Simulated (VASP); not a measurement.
The system is As2O3 (Arsenolite).

```
As O
1.0
     0.00000    5.53672    5.53672
     5.53672    0.00000    5.53672
     5.53672    5.53672    0.00000
As O
8 12
Cartesian
  4.3985 4.3985 4.3985
  9.4433 7.1668 7.1668
  6.6750 6.6750 4.3985
  7.1668 9.4433 7.1668
  4.3985 6.6750 6.6750
  9.4433 9.4433 9.4433
  6.6750 4.3985 6.6750
  7.1668 7.1668 9.4433
  6.3938 8.3051 8.3051
  5.5367 3.6254 5.5367
  10.2163 8.3051 8.3051
  5.5367 7.4480 5.5367
  8.3051 6.3938 8.3051
  5.5367 5.5367 3.6254
  8.3051 10.2163 8.3051
  5.5367 5.5367 7.4480
  7.4480 5.5367 5.5367
  8.3051 8.3051 6.3938
  3.6254 5.5367 5.5367
  8.3051 8.3051 10.2163
```

* Program: VASP 6.6.1
* Task: relaxation of cell and atoms
* Functional: PBEsol
* Potentials or basis: VASP PAW PBE potentials, release 64 (As, O)
* Cutoff: 600 eV
* k mesh: 4 × 4 × 4
* Occupations: gaussian, width 0.03 eV
* Spin: no spin polarisation

At the start: pressure 5.2 GPa; volume 16.97 Å³/atom.

Q: How do energy, volume and symmetry change on relaxing?

A: Over 10 steps the energy falls by 18.6 meV/atom and the volume is 16.34 Å³/atom (-3.7 %); space group Fd-3m (No. 227, to 0.05 Å).

The path:
```tsv
step	energy change (eV)	largest force (eV/Å)	pressure (GPa)	volume (Å³)
1	0.0000	0.9939	5.24	339.46
2	0.6443	2.4332	-8.52	367.48
3	-0.2790	0.3735	-0.36	348.84
4	-0.2792	0.3509	-0.25	348.61
5	-0.3315	0.0584	-0.22	349.21
6	-0.3315	0.0656	-0.22	349.22
7	-0.3348	0.0608	-0.22	348.18
8	-0.3441	0.0462	-0.24	345.08
9	-0.3590	0.0235	-0.20	338.94
10	-0.3720	0.0049	-0.02	326.88
```

Final structure:
```yaml
crystal:
  lattice:
    - [0.00000, 5.46745, 5.46745]
    - [5.46745, 0.00000, 5.46745]
    - [5.46745, 5.46745, 0.00000]
  atoms:
    - { symbol: As, position: [0.39424, 0.39424, 0.39424] }
    - { symbol: As, position: [0.43272, 0.85576, 0.85576] }
    - { symbol: As, position: [0.39424, 0.39424, 0.81728] }
    - { symbol: As, position: [0.85576, 0.43272, 0.85576] }
    - { symbol: As, position: [0.81728, 0.39424, 0.39424] }
    - { symbol: As, position: [0.85576, 0.85576, 0.85576] }
    - { symbol: As, position: [0.39424, 0.81728, 0.39424] }
    - { symbol: As, position: [0.85576, 0.85576, 0.43272] }
    - { symbol: O, position: [0.92934, 0.57066, 0.57066] }
    - { symbol: O, position: [0.32066, 0.67934, 0.32066] }
    - { symbol: O, position: [0.57066, 0.92934, 0.92934] }
    - { symbol: O, position: [0.67934, 0.32066, 0.67934] }
    - { symbol: O, position: [0.57066, 0.92934, 0.57066] }
    - { symbol: O, position: [0.32066, 0.32066, 0.67934] }
    - { symbol: O, position: [0.92934, 0.57066, 0.92934] }
    - { symbol: O, position: [0.67934, 0.67934, 0.32066] }
    - { symbol: O, position: [0.32066, 0.67934, 0.67934] }
    - { symbol: O, position: [0.57066, 0.57066, 0.92934] }
    - { symbol: O, position: [0.67934, 0.32066, 0.32066] }
    - { symbol: O, position: [0.92934, 0.92934, 0.57066] }
```

Caveat: the PAW data sets were made with another functional, which shifts forces and pressure a little.

The PBEsol cell relaxation behind this (20 atoms in its input) took 6.7 min (wall time) on 4 MPI ranks of Intel Xeon 6975P-C (Granite Rapids). Launch command: `mpirun -np 4 vasp_std > vasp.out`. The host was shared with other jobs, which can slow a run.
